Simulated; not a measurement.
# V: energy and pressure over a range of volumes

How stiff is V, and at what volume does the pressure vanish? The cell is scaled evenly, atoms carried along, and solved with LAPW, PAW and all-electron datasets made for the crystal.

Program: an electronic-structure code. Level of theory: DFT r²SCAN, scalar-relativistic. These are calculated values, not measurements.

## (1) Starting point

It takes space group Im-3m (No. 229, cubic). The conventional cell has a = 2.982 Å, b = 2.982 Å, c = 2.982 Å, α = 90.00°, β = 90.00°, γ = 90.00°. V (site symmetry m-3m) has 8 V at 2.58 Å as nearest neighbours.

Coordinates:

```xyz
1
Lattice="-1.4912 1.4912 1.4912 1.4912 -1.4912 1.4912 1.4912 1.4912 -1.4912" Properties=species:S:1:pos:R:3 pbc="T T T"
V     0.0000    0.0000    0.0000
```

Structure from a Materials Project entry, not relaxed further.

## (2) Volume × 0.9405, LAPW

Input file input.yaml:

```yaml
crystal:
  lattice:
    - [-1.4610173538, 1.4610173538, 1.4610173538]
    - [1.4610173538, -1.4610173538, 1.4610173538]
    - [1.4610173538, 1.4610173538, -1.4610173538]
  atoms:
    - { symbol: V, position: [0.0, 0.0, 0.0] }
kpoints:
  mp_grid: { grid: [15, 15, 15] }
scf:
  occupations: { method: fermi_dirac, width: 0.03 }
hamiltonian:
  xc: r2scan
  pseudopotentials: { kind: all_electron, lapw: { basis_error: 0.00025 } }
output:
  forces: true
  stress: true
  eigenvalues: true
```

Command:

```sh
$ dft run input.yaml --threads 1 --pin off --max-ram 2048MiB --backend cpu --events-out ev --progress --plain --runs-dir out
```

## (3) Volume × 0.9405, PAW

input.yaml, as its differences from that of step 2:

```diff
@@ -13,3 +13,3 @@
   xc: r2scan
-  pseudopotentials: { kind: all_electron, lapw: { basis_error: 0.00025 } }
+  pseudopotentials: { kind: paw }
 output:
@@ -18 +18,6 @@
   eigenvalues: true
+  efg: { contact_densities: true }
+  write_density: true
+  write_potential: true
+  elf: true
+  volumetric_format: npy
```

## (4) Volume × 0.9405, crystal datasets

input.yaml, as its differences from that of step 3:

```diff
@@ -13,3 +13,3 @@
   xc: r2scan
-  pseudopotentials: { kind: paw }
+  pseudopotentials: { kind: all_electron, datasets: crystal }
 output:
@@ -19,5 +19 @@
   efg: { contact_densities: true }
-  write_density: true
-  write_potential: true
-  elf: true
-  volumetric_format: npy
```

## (5) Volume × 0.97, LAPW

Input file input.yaml:

```yaml
crystal:
  lattice:
    - [-1.4761359342, 1.4761359342, 1.4761359342]
    - [1.4761359342, -1.4761359342, 1.4761359342]
    - [1.4761359342, 1.4761359342, -1.4761359342]
  atoms:
    - { symbol: V, position: [0.0, 0.0, 0.0] }
kpoints:
  mp_grid: { grid: [15, 15, 15] }
scf:
  occupations: { method: fermi_dirac, width: 0.03 }
hamiltonian:
  xc: r2scan
  pseudopotentials: { kind: all_electron, lapw: { basis_error: 0.00025 } }
output:
  forces: true
  stress: true
  eigenvalues: true
```

## (6) Volume × 0.97, PAW

input.yaml, as its differences from that of step 5:

```diff
@@ -13,3 +13,3 @@
   xc: r2scan
-  pseudopotentials: { kind: all_electron, lapw: { basis_error: 0.00025 } }
+  pseudopotentials: { kind: paw }
 output:
@@ -18 +18,2 @@
   eigenvalues: true
+  efg: { contact_densities: true }
```

## (7) Volume × 1.03, LAPW

Input file input.yaml:

```yaml
crystal:
  lattice:
    - [-1.5059648988, 1.5059648988, 1.5059648988]
    - [1.5059648988, -1.5059648988, 1.5059648988]
    - [1.5059648988, 1.5059648988, -1.5059648988]
  atoms:
    - { symbol: V, position: [0.0, 0.0, 0.0] }
kpoints:
  mp_grid: { grid: [15, 15, 15] }
scf:
  occupations: { method: fermi_dirac, width: 0.03 }
hamiltonian:
  xc: r2scan
  pseudopotentials: { kind: all_electron, lapw: { basis_error: 0.00025 } }
output:
  forces: true
  stress: true
  eigenvalues: true
```

## (8) Volume × 1.03, PAW

input.yaml, as its differences from that of step 7:

```diff
@@ -13,3 +13,3 @@
   xc: r2scan
-  pseudopotentials: { kind: all_electron, lapw: { basis_error: 0.00025 } }
+  pseudopotentials: { kind: paw }
 output:
@@ -18 +18,2 @@
   eigenvalues: true
+  efg: { contact_densities: true }
```

## (9) Volume × 1.06, LAPW

Input file input.yaml:

```yaml
crystal:
  lattice:
    - [-1.5204462189, 1.5204462189, 1.5204462189]
    - [1.5204462189, -1.5204462189, 1.5204462189]
    - [1.5204462189, 1.5204462189, -1.5204462189]
  atoms:
    - { symbol: V, position: [0.0, 0.0, 0.0] }
kpoints:
  mp_grid: { grid: [15, 15, 15] }
scf:
  occupations: { method: fermi_dirac, width: 0.03 }
hamiltonian:
  xc: r2scan
  pseudopotentials: { kind: all_electron, lapw: { basis_error: 0.00025 } }
output:
  forces: true
  stress: true
  eigenvalues: true
```

## (10) Volume × 1.06, PAW

input.yaml, as its differences from that of step 9:

```diff
@@ -13,3 +13,3 @@
   xc: r2scan
-  pseudopotentials: { kind: all_electron, lapw: { basis_error: 0.00025 } }
+  pseudopotentials: { kind: paw }
 output:
@@ -18 +18,2 @@
   eigenvalues: true
+  efg: { contact_densities: true }
```

## (11) Volume × 1.06, crystal datasets

input.yaml, as its differences from that of step 10:

```diff
@@ -13,3 +13,3 @@
   xc: r2scan
-  pseudopotentials: { kind: paw }
+  pseudopotentials: { kind: all_electron, datasets: crystal }
 output:
```

(Steps that only read results are left out.)

Before running it: what results should come out? Wanted: equilibrium volume; bulk modulus (for each run or level that gives them).

The runs gave:

```
                      quantity           value
     equilibrium volume (LAPW)  13.235 Å³/atom
           bulk modulus (LAPW)         192 GPa
its pressure derivative (LAPW)             4.0
      equilibrium volume (PAW)  13.237 Å³/atom
            bulk modulus (PAW)         192 GPa
 its pressure derivative (PAW)             4.1
```

In words: By LAPW, the pressure vanishes at 13.23 Å³/atom (-0.2 % from the starting cell) and the bulk modulus there is 192 GPa (Birch-Murnaghan, third order). PAW's volume lies +0.02 % and its modulus +0.2 % from LAPW's. No thermal or zero-point expansion is included.

Time and hardware: 13 timed runs behind this took 3.9 to 15 s of wall time each (median 9.4 s), on one thread (processor not recorded). The program was a development build.
